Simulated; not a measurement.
## Point defect: B interstitial in AlAs

The calculation used DFT PBE, scalar-relativistic, plane waves, PAW. Run with 420 eV cutoff, 2×2×2 k-mesh, shifted by half a step, Gaussian smearing of 0.01 eV, collinear spin in charge 0, +2 alone.

Host crystal, relaxed:

```
Al As
1.0
     0.00000    2.86396    2.86396
     2.86396    0.00000    2.86396
     2.86396    2.86396    0.00000
Al As
1 1
Direct
  0.00000 0.00000 0.00000
  0.75000 0.75000 0.75000
```

Supercell of 32 atoms, rows in host cell vectors: 1 -3 1; 1 1 -3; 1 1 1. Atoms relax at the host's cell from a start displaced at random by 0.06 Å near the defect, so other minima may exist. The cell is small, so energies carry finite-size errors of tenths of an eV. The host's Kohn–Sham gap is 1.50 eV. Atoms are taken from and returned to the elements' standard states. Charged cells are corrected for image charges with the computed static dielectric tensor (mean 11.6) and aligned with the host's potential at far atoms (alignment terms reach 0.15 eV; the program doubts the alignment in some charges, where it is up to 0.15 eV). No band-filling term is added, and the Fermi level counts from the host's valence band top.

Defect: B interstitial at (0.250, 0.250, 0.250) of the host cell.

**Question.** What is the formation energy of the neutral defect?

**Answer.** 4.34 eV.

**Question.** Does the neutral defect carry a moment, and how do its surroundings relax?

**Answer.** It changes the cell's moment by 1.00 μB. The nearest neighbours before are 4 Al at 2.48 Å, 6 As at 2.86 Å; after relaxation the atoms near the site are 2 Al at 2.18 Å, 1 As at 2.20 Å, 2 Al at 2.79 Å; the largest move is 0.73 Å.

**Question.** Charges +3, +2, +1, 0 were computed. Which is stable where in the gap?

**Answer.** Among the charges computed the stable one is +1 at the valence band top, changing to 0 at 0.88 eV. Other sites of the defect weren't tried. Levels between neighbouring charges: (+3/+2) -0.12 eV, (+2/+1) -0.20 eV, (+1/0) 0.88 eV.

Time and hardware: 8 of the runs behind this needed 0.82 s to 16 min of wall time each (median 1.7 min), on 1 to 8 threads of Arm Neoverse V1 (where recorded). For example: PBE single point (32 atoms), 13 s on 4 threads; PBE relaxation (4 runs, 33 atoms), 3.1 to 16 min each on 4 threads. Launch command of the longest: `dft run input.yaml --threads 4 --pin off --max-ram 10240MiB --backend cpu --events-out ev --progress --plain --runs-dir out`. The times give a sense of scale, and aren't a controlled comparison. Some machines were shared with other jobs. The program was a development build.
